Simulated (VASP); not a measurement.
# MgTe (P6_3/mmc) in VASP: notebook

Runs on MgTe. Level: LDA. Tasks: single point.

Program: VASP 6.6.1. These are calculated values, not measurements. Logs are shortened: lines on timing, memory, paths and dates and some standing lists are left out, and cuts for length are marked.

### 1 The cell of the first run

It takes space group P6_3/mmc (No. 194, hexagonal). Conventional cell: a = 3.971 Å, b = 3.971 Å, c = 7.014 Å, α = 90.00°, β = 90.00°, γ = 120.00°. Around Mg (site symmetry -3m) lie 6 Te at 2.89 Å. Around Te (site symmetry -6m2) lie 6 Mg at 2.89 Å.

The cell comes from a database or a generator and needn't be the stable form of this composition.

### 2 Single point, LDA (strain -0.040 along x and y, +0.040 along z, atoms carried along)

INCAR

```
SYSTEM = MgTe
  ALGO = Normal
  EDIFF = 1E-6
  ENCUT = 520
  ISIF = 2
  ISMEAR = 0
  LASPH = .TRUE.
  LCHARG = .FALSE.
  LREAL = .FALSE.
  LWAVE = .FALSE.
  NBANDS = 16
  NELM = 100
  PREC = Accurate
  SIGMA = 0.05
```

KPOINTS

```
k-points
0
G
  9 9 4
  0 0 0
```

POSCAR

```
MgTe
1.0
    3.9710953000      0.0000000000      0.0000000000
   -1.9855476500      3.4390694106      0.0000000000
    0.0000000000      0.0000000000      7.0141245546
Mg Te
2 2
Direct
    0.0000000000      0.0000000000      0.5000000000
    0.0000000000      0.0000000000      0.0000000000
    0.3333333333      0.6666666667      0.2500000000
    0.6666666667      0.3333333333      0.7500000000
```

Potentials or basis: VASP PAW LDA potentials, release 64 (Mg, Te).

Launch:

```bash
cat potpaw_LDA.64/Mg/POTCAR potpaw_LDA.64/Te/POTCAR > POTCAR
mpirun -np 1 vasp_std > vasp.out
```

OUTCAR:

```text
SYSTEM = MgTe
   EDIFF = 1E-6
   ENCUT = 520
   ISIF = 2
   ISMEAR = 0
   LASPH = .TRUE.
   LREAL = .FALSE.
   NELM = 100
   PREC = Accurate

 ion  position               nearest neighbor table
   1  0.000  0.000  0.500-   3 2.89   4 2.89   3 2.89   4 2.89   4 2.89   3 2.89   2 3.51   2 3.51

   2  0.000  0.000  0.000-   3 2.89   4 2.89   3 2.89   4 2.89   4 2.89   3 2.89   1 3.51   1 3.51

   3  0.333  0.667  0.250-   1 2.89   2 2.89   1 2.89   2 2.89   1 2.89   2 2.89
   4  0.667  0.333  0.750-   1 2.89   2 2.89   1 2.89   2 2.89   1 2.89   2 2.89

  LATTYP: Found a hexagonal cell.
 ALAT       =     3.9710953000
 C/A-ratio  =     1.7662946932

  Lattice vectors:

 A1 = (   3.9710953000,   0.0000000000,   0.0000000000)
 A2 = (  -1.9855476500,   3.4390694106,   0.0000000000)
 A3 = (   0.0000000000,   0.0000000000,   7.0141245546)

Analysis of symmetry for initial positions (statically):
=====================================================================
 Subroutine PRICEL returns:
 Original cell was already a primitive cell.

 Routine SETGRP: Setting up the symmetry group for a
 hexagonal supercell.

 Subroutine GETGRP returns: Found 24 space group operations
 (whereof 12 operations were pure point group operations)
 out of a pool of 24 trial point group operations.

The static configuration has the point symmetry D_3d.
 The point group associated with its full space group is D_6h.

Analysis of symmetry for dynamics (positions and initial velocities):
=====================================================================
 Subroutine PRICEL returns:
 Original cell was already a primitive cell.

 Routine SETGRP: Setting up the symmetry group for a
 hexagonal supercell.

 Subroutine GETGRP returns: Found 24 space group operations
 (whereof 12 operations were pure point group operations)
 out of a pool of 24 trial point group operations.

The dynamic configuration has the point symmetry D_3d.
 The point group associated with its full space group is D_6h.

 Subroutine INISYM returns: Found 24 space group operations
 (whereof 12 operations are pure point group operations),
 and found     1 'primitive' translations

----------------------------------------------------------------------------------------

                                     Primitive cell

  volume of cell :      95.7910

  direct lattice vectors                    reciprocal lattice vectors
     3.971095300  0.000000000  0.000000000     0.251819693  0.145388168  0.000000000
    -1.985547650  3.439069411  0.000000000     0.000000000  0.290776335  0.000000000
     0.000000000  0.000000000  7.014124555     0.000000000  0.000000000  0.142569467

  length of vectors
     3.971095300  3.971095300  7.014124555     0.290776335  0.290776335  0.142569467

  position of ions in fractional coordinates (direct lattice)
     0.000000000  0.000000000  0.500000000
     0.000000000  0.000000000  0.000000000
     0.333333333  0.666666667  0.250000000
     0.666666667  0.333333333  0.750000000

  ion indices of the primitive-cell ions
   primitive index   ion index
                 1           1
                 2           2
                 3           3
                 4           4

----------------------------------------------------------------------------------------

 KPOINTS: k-points

Automatic generation of k-mesh.
 Grid dimensions read from file:
 generate k-points for:    9    9    4

 Generating k-lattice:

  Cartesian coordinates                     Fractional coordinates (reciprocal lattice)
     0.027979966  0.016154241  0.000000000     0.111111111  0.000000000  0.000000000
     0.000000000  0.032308482  0.000000000     0.000000000  0.111111111  0.000000000
     0.000000000  0.000000000  0.035642367     0.000000000  0.000000000  0.250000000

  Length of vectors
     0.032308482  0.032308482  0.035642367

  Shift w.r.t. Gamma in fractional coordinates (k-lattice)
     0.000000000  0.000000000  0.000000000

 Subroutine IBZKPT returns following result:
 ===========================================

 Found     36 irreducible k-points:

 Following reciprocal coordinates:
            Coordinates               Weight
  0.000000  0.000000  0.000000      1.000000
  0.111111 -0.000000  0.000000      6.000000
  0.222222 -0.000000  0.000000      6.000000
  0.333333 -0.000000  0.000000      6.000000
  0.444444 -0.000000  0.000000      6.000000
  0.111111  0.111111  0.000000      6.000000
[... 16 lines left out ...]
  0.333333  0.222222  0.250000     24.000000
  0.333333  0.333333  0.250000      4.000000
 [... further k-points ...]
   k-points           NKPTS =     36   k-points in BZ     NKDIM =     36   number of bands    NBANDS=     16
   number of dos      NEDOS =    301   number of ions     NIONS =      4
   total plane-waves  NPLWV =  48600
   dimension x,y,z NGX =    30 NGY =   30 NGZ =   54
   dimension x,y,z NGXF=    60 NGYF=   60 NGZF=  108
   ions per type =               2   2
   NGX,Y,Z   is equivalent  to a cutoff of  12.56, 12.56, 12.80 a.u.
   NGXF,Y,Z  is equivalent  to a cutoff of  25.12, 25.12, 25.60 a.u.
 SYSTEM =  MgTe
   PREC   = accura    normal or accurate (medium, high low for compatibility)
   ISTART =      0    job   : 0-new  1-cont  2-samecut
   ICHARG =      2    charge: 1-file 2-atom 10-const
   ISPIN  =      1    spin polarized calculation?
   LNONCOLLINEAR =      F non collinear calculations
   LSORBIT =      F    spin-orbit coupling
   LASPH  =      T    aspherical Exc in radial PAW
   ENCUT  =  520.0 eV  38.22 Ry    6.18 a.u.   7.38  7.38 13.04*2*pi/ulx,y,z
   NELM   =    100;   NELMIN=  2; NELMDL= -5     # of ELM steps
   EDIFF  = 0.1E-05   stopping-criterion for ELM
   LREAL  =      F    real-space projection
   EDIFFG = 0.1E-04   stopping-criterion for IOM
   NSW    =      0    number of steps for IOM
   IBRION =     -1    ionic relax: 0-MD 1-quasi-New 2-CG
   NFREE  =      0    steps in history (QN), initial steepest desc. (CG)
   ISIF   =      2    stress and relaxation
   ISYM   =      2    0-nonsym 1-usesym 2-fastsym
   POTIM  = 0.5000    time-step for ionic-motion
   TEBEG  =    0.0;   TEEND  =   0.0 temperature during run
   PSTRESS=    0.0 pullay stress
   NELECT =      16.0000    total number of electrons
   NUPDOWN=      -1.0000    fix difference up-down
   EMIN   =  10.00;   EMAX   =-10.00  energy-range for DOS
   EFERMI =   0.00;   METHOD = LEGACY
   ISMEAR =     0;   SIGMA  =   0.05  broadening in eV -4-tet -1-fermi 0-gaus
   EFERMI_NEDOS =   21; number of points for ismear=-14 and -15
   IALGO  =     38    algorithm
   IMIX   =      4    mixing-type and parameters
     AMIX     =   0.40;   BMIX     =  1.00
     AMIX_MAG =   1.60;   BMIX_MAG =  1.00
  volume/ion in A,a.u.               =      23.95       161.61
  Fermi-wavevector in a.u.,A,eV,Ry     =   0.901585  1.703748 11.059566  0.812855
  Thomas-Fermi vector in A             =   2.024684
   LORBIT       =      0    0 simple, 1 ext, 2 COOP (PROOUT), +10 PAW based schemes
   GGA     = CA    functional components
   LHFCALC =     F    Hartree Fock is set to
   AEXX    =    0.0000 exact exchange contribution
   IVDW    =     0    specifies the selected vdW correction
   LEPSILON=     F    determine dielectric tensor
   LRPA    =     F    only Hartree local field effects (RPA)
 non-spin polarized calculation
 Gauss-broadening in eV      SIGMA  =   0.05
  energy-cutoff  :      520.00
  volume of cell :       95.79
 maximum number of plane-waves:      2618
 NGX is ok and might be reduce to    30
   NGX = 15   NGY = 15   NGZ = 27

 number of electron      16.0000001 magnetization

 Free energy of the ion-electron system (eV)
  ---------------------------------------------------
  ext. energy  EPLUGINS =         0.00000000
  ---------------------------------------------------
  free energy    TOTEN  =       -14.59799166 eV

  energy without entropy =      -14.59799166  energy(sigma->0) =      -14.59799166

 E-fermi :   5.8345     XC(G=0):  -9.6655

 val. band max:        5.6258689187   @ k =   0.0000   0.0000   0.0000
 cond. band min:       6.0394911984   @ k =   0.3333   0.3333   0.0000
 fundamental gap:      0.4136222796
 Fermi energy:         5.8345055390

 k-point     1 :       0.0000    0.0000    0.0000
  band No.  band energies     occupation
      1      -6.6431      2.00000
      2      -5.4987      2.00000
      3      -0.2332      2.00000
      4       4.7984      2.00000
      5       5.1816      2.00000
      6       5.1816      2.00000
[... 8 lines left out ...]
     15      12.0855      0.00000
     16      12.3828      0.00000

 k-point     2 :       0.1111   -0.0000    0.0000
  band No.  band energies     occupation
      1      -6.5294      2.00000
      2      -5.4181      2.00000
      3      -0.0875      2.00000
      4       4.2097      2.00000
      5       4.7591      2.00000
      6       4.7813      2.00000
[... 8 lines left out ...]
     15      11.5161      0.00000
     16      11.5218      0.00000

 k-point     3 :       0.2222   -0.0000    0.0000
  band No.  band energies     occupation
      1      -6.2051      2.00000
      2      -5.2050      2.00000
      3       0.3417      2.00000
      4       2.5961      2.00000
      5       3.3667      2.00000
      6       4.3541      2.00000
[... 8 lines left out ...]
     15      12.1502      0.00000
     16      12.5597      0.00000

 k-point     4 :       0.3333   -0.0000    0.0000
  band No.  band energies     occupation
      1      -5.7349      2.00000
      2      -4.9606      2.00000
      3       1.0231      2.00000
      4       1.2308      2.00000
      5       2.1317      2.00000
      6       3.9221      2.00000
[... 8 lines left out ...]
     15      13.6615      0.00000
     16      13.8750      0.00000
[... 324 lines left out ...]
 k-point    22 :       0.2222    0.2222    0.2500
  band No.  band energies     occupation
      1      -5.4073      2.00000
      2      -4.9588      2.00000
      3       1.1465      2.00000
      4       1.1910      2.00000
      5       2.3959      2.00000
      6       2.8341      2.00000
[... 8 lines left out ...]
     15      12.0235      0.00000
     16      12.4400      0.00000

 k-point    23 :       0.3333    0.2222    0.2500
  band No.  band energies     occupation
      1      -5.0525      2.00000
      2      -4.8384      2.00000
      3       0.6421      2.00000
      4       1.2228      2.00000
      5       2.0662      2.00000
      6       2.6342      2.00000
[... 8 lines left out ...]
     15      13.2995      0.00000
     16      13.5063      0.00000

 k-point    24 :       0.3333    0.3333    0.2500
  band No.  band energies     occupation
      1      -4.8594      2.00000
      2      -4.8594      2.00000
      3       0.6987      2.00000
      4       1.6741      2.00000
      5       1.6741      2.00000
      6       1.8037      2.00000
[... 8 lines left out ...]
     15      13.2230      0.00000
     16      13.3640      0.00000

 [... further k-points ...]

------------------------ aborting loop because EDIFF is reached ----------------------------------------

  FORCE on cell =-STRESS in cart. coord.  units (eV):
  Direction    XX          YY          ZZ          XY          YZ          ZX
  --------------------------------------------------------------------------------------
  -------------------------------------------------------------------------------------
  Total        2.6065046      2.6065046     -1.1050587      0.0000000     -0.0000000     -0.0000000
  in kB       43.5957709     43.5957709    -18.4829466      0.0000000     -0.0000000     -0.0000000
  external PRESSURE =      22.9028651 kB  Pullay stress =       0.0000000 kB

 VOLUME and BASIS-vectors are now :
 -----------------------------------------------------------------------------
  energy-cutoff  :      520.00
  volume of cell :       95.79
      direct lattice vectors                 reciprocal lattice vectors
     3.971095300  0.000000000  0.000000000     0.251819693  0.145388168  0.000000000
    -1.985547650  3.439069411  0.000000000     0.000000000  0.290776335  0.000000000
     0.000000000  0.000000000  7.014124555     0.000000000  0.000000000  0.142569467

 POSITION                                       TOTAL-FORCE (eV/Angst)
 -----------------------------------------------------------------------------------
      0.00000      0.00000      3.50706         0.000000      0.000000     -0.000000
      0.00000      0.00000      0.00000         0.000000      0.000000     -0.000000
     -0.00000      2.29271      1.75353        -0.000000      0.000000     -0.000000
      1.98555      1.14636      5.26059         0.000000     -0.000000      0.000000
 -----------------------------------------------------------------------------------
    total drift:                               -0.000000      0.000000     -0.000000

  FREE ENERGIE OF THE ION-ELECTRON SYSTEM (eV)
  ---------------------------------------------------
  free  energy   TOTEN  =       -14.5979916607 eV

  energy  without entropy=      -14.5979916607  energy(sigma->0) =      -14.59799166
```

Wall time 40 s (1 thread of Intel Xeon Platinum 8259CL at 2.50GHz (Skylake/Cascade Lake), shared host); peak memory 0.21 GiB.

Results:

| Item | Value |
| --- | --- |
| Free energy | -14.5980 eV |
| Pressure | 2.3 GPa |
| Band gap on the k mesh | 0.41 eV, indirect (least direct gap 2.14 eV) |

Caveat: spin-orbit coupling is left out, which moves the levels of the heavy elements; an odd mesh through Γ misses points on the zone boundary, where band edges often lie.

[end of part 1 of 2]
